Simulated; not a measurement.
# LaSF: the change of pressure and energy above given cell with volume ratio

All results are calculated. Plane-wave density functional theory, PAW datasets, Gaussian smearing 0.05 eV: equation of state, the given cell scaled in volume with shape and atoms relaxed at each volume.

The cell before it is scaled or strained (space group P4/nmm, No. 129):
```
LaSF
1.0
      4.0393     0.0000     0.0000
      0.0000     4.0393     0.0000
      0.0000     0.0000     6.9855
La S F
2 2 2
Direct
  0.50000 0.00000 0.23070
  0.00000 0.50000 0.76930
  0.50000 0.00000 0.65000
  0.00000 0.50000 0.35000
  0.00000 0.00000 0.00000
  0.50000 0.50000 0.00000
```

Settings of every row: paw set soft_2; functional HSE06; spin treatment none; moment partition spheres; spin axis none; wave cutoff 420 eV; k mesh 4x4x4; symmetry use detected.

Atom hubbard u: 0 on all atoms.

Limits: stress loosely converged.

| row | volume ratio | V (Å³/atom) | pressure (GPa) | energy above given cell (meV per atom) |
| --- | --- | --- | --- | --- |
| 1 | 0.96 | 18.236 | 4.351 | 9.91 |
| 2 | 0.98 | 18.616 | 2.054 | 2.38 |
| 3 | 1 | 18.996 | -0.002 | 0 |
| 4 | 1.02 | 19.376 | ? | ? |
| 5 | 1.04 | 19.756 | -3.521 | 8.62 |

Question: what pressure and energy above given cell should row 4 give?

Worked fit of pressure. Take u = (V_r/V)^(2/3) − 1 with V_r = 18.806 Å³ an atom, which is twice the finite (Eulerian) strain; such expansions in the strain, on which the Birch-Murnaghan equation of state is built, carry the rest volume and the bulk modulus. The shown rows have u = 0.02073, 0.00679, -0.00668, -0.03232. Least squares give pressure = 0.9994 + 153.106 × u + 410.23 × u² GPa; a straight line predicts inner rows, each left out in turn, worse (root mean square 0.18 against 0.0079 GPa). The rows lie off it by 0.001, -0.004, 0.003, -0.001. The pressure vanishes at u = -0.0066, or V = 19 Å³ an atom, and there the bulk modulus with shape and atoms relaxed is B = −V dP/dV = (2/3)(1 + u) dP/du = 97.8 GPa. The withheld row has u = -0.01971, so the fit gives 0.9994 + 153.106 × (-0.01971) + 410.23 × (-0.01971)² = -1.859 GPa.

The calculation gave -1.853 GPa. The fit lies 0.006 GPa (0.076 % of the column's range) below it; its largest miss of a shown row is 0.004 GPa.

Worked fit of energy above given cell. Take u = (V_r/V)^(2/3) − 1 with V_r = 18.806 Å³ an atom, which is twice the finite (Eulerian) strain; such expansions in the strain, on which the Birch-Murnaghan equation of state is built, carry the rest volume and the bulk modulus. The shown rows have u = 0.02073, 0.00679, -0.00668, -0.03232. Least squares give energy above given cell = 0.584 + 176.77 × u + 13163.6 × u² meV per atom; a straight line predicts inner rows, each left out in turn, worse (root mean square 5.8 against 0.023 meV per atom). The rows lie off it by 0.00, -0.01, 0.01, 0.00. Its lowest point lies at u = -0.0067, or V = 19 Å³ an atom, and the curvature there gives the bulk modulus with shape and atoms relaxed, B = (4/9)(1 + u)² E″(u)/V = 97.4 GPa. The withheld row has u = -0.01971, so the fit gives 0.584 + 176.77 × (-0.01971) + 13163.6 × (-0.01971)² = 2.21 meV per atom.

The calculation gave 2.23 meV per atom. The fit lies 0.02 meV per atom (0.2 % of the column's range) below it; its largest miss of a shown row is 0.01 meV per atom.

Wall-clock times with 6 atoms in the input, where recorded: HSE06 fixed-volume relaxation (4 runs), 87 s to 2.5 min each; HSE06 single point, 7.2 min. They ran on 4 threads of Arm Neoverse V1. Launch command: `dft run input.yaml --threads 4 --pin off --max-ram 8192MiB --backend cpu --events-out ev --progress --plain --runs-dir out`. This isn't a like-for-like benchmark. The hosts were shared, so the times are rough. The program was a development build.
